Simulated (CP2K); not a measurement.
# CaS (Oldhamite) under changes of volume

One of the cells (22.979 Å³/atom); the others are scaled copies at fixed shape and fractional positions:

```
Ca S
1.0
     4.02061    0.00000    0.00000
     2.01030    3.48195    0.00000
     2.01030    1.16065    3.28281
Ca S
1 1
Direct
  0.00000 0.00000 0.00000
  0.50000 0.50000 0.50000
```

- Program: CP2K 2026.2
- Functional: PBEsol
- Potentials or basis: POTENTIAL_UZH Ca GTH-PBE-q10, S GTH-PBE-q6; TZVP-MOLOPT-PBE-GTH basis
- Density cutoff: 6123 eV
- k mesh: 8 × 8 × 8
- Occupations: fermi-dirac, width 0.1 eV
- Spin: no spin polarisation

| volume (Å³/atom) | energy over the lowest point (meV/atom) | pressure (GPa) | gap on the mesh (eV) |
| --- | --- | --- | --- |
| 21.600 | 9.39 | 3.1 | 2.32 |
| 22.060 | 2.69 | 1.6 | 2.38 |
| 22.519 | 0.00 | 0.3 | 2.44 |
| 22.979 | ? | ? | ? |
| 23.439 | 5.07 | -2.0 | 2.54 |
| 23.898 | 12.15 | -2.9 | 2.58 |
| 24.358 | 21.86 | -3.8 | 2.62 |

Problem. What does the run at 22.979 Å³/atom give?

Solution. Energy over the lowest point 0.91 meV/atom; pressure -0.9 GPa; gap on the mesh 2.49 eV.

Worked out: A Birch-Murnaghan fit of order 3 (a polynomial in V^(-2/3)) to the other rows has its minimum at 22.63 Å³/atom with B0 = V·E''(V) = 60 GPa and B' = 4.2. It gives 0.91 meV/atom at 22.979 Å³/atom, against the run's 0.91, and -dE/dV = -0.9 GPa, against -0.9. A straight line through the other rows of the gap, of slope 2.5 eV per unit of ln V, gives 2.48 eV, against the run's 2.49.

Energies are extrapolated to zero smearing.

Caveats: the potentials were made for another functional, which shifts forces and pressure; the basis of atomic orbitals isn't converged, which shifts pressures, moduli and gaps.

A mesh can miss the band edges.

Cost: 7 timed runs behind this (PBEsol single point; inputs of 2 atoms) needed 24 to 30 s of wall time each (median 28 s), on one thread of Arm Neoverse N1. Launch command: `OMP_NUM_THREADS=1 cp2k.psmp -i cas_eos.inp -o cas_eos.out`. The hosts were shared with other jobs.
